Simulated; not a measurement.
## K2AlH2OF5 — 27Al NMR of the central transition

Cell: a computed structure from the Materials Project (it need not be an observed phase).

Space group Cmcm (No. 63); a = 9.4244, b = 8.1060, c = 7.6090 Å.

| site | Wyckoff | site symmetry | x | y | z |
| --- | --- | --- | --- | --- | --- |
| K | 8g | ..m | 0.2895 | 0.7867 | 0.2500 |
| Al | 4a | 2/m.. | 0.0000 | 0.0000 | 0.5000 |
| H | 8f | m.. | 0.5000 | 0.1080 | 0.1481 |
| O | 4c | m2m | 0.5000 | 0.0329 | 0.2500 |
| F13 | 4c | m2m | 0.5000 | 0.4944 | 0.7500 |
| F15 | 8e | 2.. | 0.8090 | 0.0000 | 0.0000 |
| F19 | 8f | m.. | 0.5000 | 0.2759 | 0.0023 |

One atom of each set is listed; the run and its k-mesh use a cell of 22 atoms with edges of 6.22, 6.22, 7.61 Å.

Method: Kohn–Sham DFT, r2SCAN, plane waves and PAW, scalar-relativistic, 500 eV cutoff, Γ-centred 4×4×3 k-points, Fermi–Dirac smearing 0.02 eV.

27Al has I = 5/2 and Q = 146.6 mb (Pyykkö 2018); at 14.1 T its Larmor frequency is ν₀ = 156.6 MHz. Only the quadrupole interaction is simulated: positions count from each site's isotropic chemical shift, and J coupling is left out, as are shift anisotropy and dipolar coupling, which fast spinning averages.

**Question.** What does the 27Al spectrum (fast magic-angle spinning) show for each site?

**Answer.** 

| site | first shell | C_Q (MHz) | η | P_Q (MHz) | δ_QIS (ppm) | breadth (kHz) |
| --- | --- | --- | --- | --- | --- | --- |
| Al | 6 F at 1.80–1.90 Å | 9.56 | 0.28 | 9.69 | -23.0 | 8.23 |

δ_QIS = −(ν_Q²/30ν₀²)[I(I+1) − 3/4](1 + η²/3) × 10⁶ ppm with ν_Q = 3|C_Q|/[2I(2I−1)]; it falls as 1/B₀² in ppm, and the breadth as 1/B₀ in kHz.

The largest force is 0.6 eV/Å, so the atoms aren't at the calculated equilibrium and relaxing them would move these values. With these PAW files V_zz is typically within 2 to 3 % of all-electron values, but misses above 10 % occur on Al.

The run took 51 s of wall time (51 s of CPU time) and 1.3 GiB at its peak, on 1 thread of Intel Xeon Platinum 8375C CPU @ 2.90GHz (Ice Lake) (x86_64; 48 cores open to the job, memory cap 2.5 GiB, no GPU), a shared host with a load of 0.6 a core.
